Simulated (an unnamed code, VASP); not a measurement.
## ScAl: VASP beside the unnamed code

```xyz
2
Lattice="3.3703 0.0000 0.0000 0.0000 3.3703 0.0000 0.0000 0.0000 3.3703" Properties=species:S:1:pos:R:3 pbc="T T T"
Sc    1.6852    1.6852    1.6852
Al    0.0000    0.0000    0.0000
```

Alike in both runs: task relaxation of cell and atoms; functional PBE; k mesh 16 × 16 × 16; occupations gaussian, width 0.1 eV; no spin polarisation.

```csv
,VASP,unnamed code
version,VASP 6.6.1,unnamed code
potentials or method,"VASP PAW PBE potentials, release 64 (Sc_sv, Al)","scalar-relativistic, plane waves, PAW"
plane-wave cutoff (eV),600,420
valence electrons in the cell,14,14
```

|  | VASP | unnamed code | unnamed code less VASP |
| --- | --- | --- | --- |
| gap on the k mesh at the Fermi level, each at its own relaxed structure (eV) | none | none | - |
| relaxed volume (Å³/atom) | 19.32 | 19.29 | -0.026 |
| relaxed cell length with the largest relative difference (Å) | 3.381 | 3.379 | -0.0015 |

A gap of «none» marks a metal or a gap that the smearing closes.

How long it took:

|  | VASP | unnamed code |
| --- | --- | --- |
| wall time | not given | 15 s |
| run on | 1 core | 1 thread |
| processor | Intel Xeon Platinum 8488C (Sapphire Rapids) | Arm Neoverse V2 |
| launch command | `mpirun -np 1 vasp_std > vasp.out` | `dft run input.yaml --threads 1 --pin off --max-ram 2048MiB --backend cpu --events-out ev --progress --plain --runs-dir out` |

Each run was timed once on a shared host, so it is rough. The unnamed code's time covers its whole relaxation, of 4 steps. The unnamed code was a development build.
